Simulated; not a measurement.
Donors, acceptors and traps in MgS (F-43m)

Plane-wave DFT, PBE, scalar-relativistic PAW potentials, cutoff 420 eV, no spin-orbit coupling; collinear spin where a cell may carry moments. Host MgS (F-43m), Kohn–Sham gap 3.37 eV. Supercells of the given numbers of host atoms, atoms relaxed at the host's cell, one site and start each; cells this small leave errors of tenths of an eV. Charged cells carry image-charge and alignment terms; levels count from the valence band top.

```csv
defect,host atoms,levels between neighbouring charges (eV)
Ni on a Mg site (a),32,"(+1/0) 0.84, (0/-1) 2.36"
O on a S site (c),32,"(+1/0) under the valence top, (0/-1) over the conduction bottom"
Pb on a Mg site (a),32,"(+2/+1) 0.21, (+1/0) 0.89"
```

**Question.** Which charge does each defect take with the Fermi level 0.1 eV inside either band edge, and what does it do to the carriers?

**Answer.** A charge q is lowest where E(q) + qE_F is least, so a level marks the Fermi energy at which two charges cost the same; where a level to a lower charge lies under the one before it, the charge between is skipped.
- Ni on a Mg site (a): +1 near the valence top, -1 near the conduction bottom; amphoteric: it gives electrons in p-type and takes them in n-type material (partly filled band).
- O on a S site (c): 0 near the valence top, 0 near the conduction bottom; neutral across this gap.
- Pb on a Mg site (a): +2 near the valence top, 0 near the conduction bottom; deep donor (the potential alignment is flagged as doubtful, which leaves tenths of an eV).

Where marked, a charge state leaves a partly filled band, of the host or of a defect level that is degenerate or spread by the small cell, so the level is doubtful. Only the charges computed compete, so others of either sign may be missing and a defect may be amphoteric. A level outside the gap means that the carrier costs less in a host band than on the defect. Shallow levels can't be resolved in cells this small, and a functional that widens the gap moves the band edges away from deep levels, so a level near an edge here may be deep in the real crystal.

Spin-orbit coupling, left out, matters for the members with heavy elements.

Cost: about 56 core-minutes for the runs cited, on Arm Neoverse V1 (shared hosts).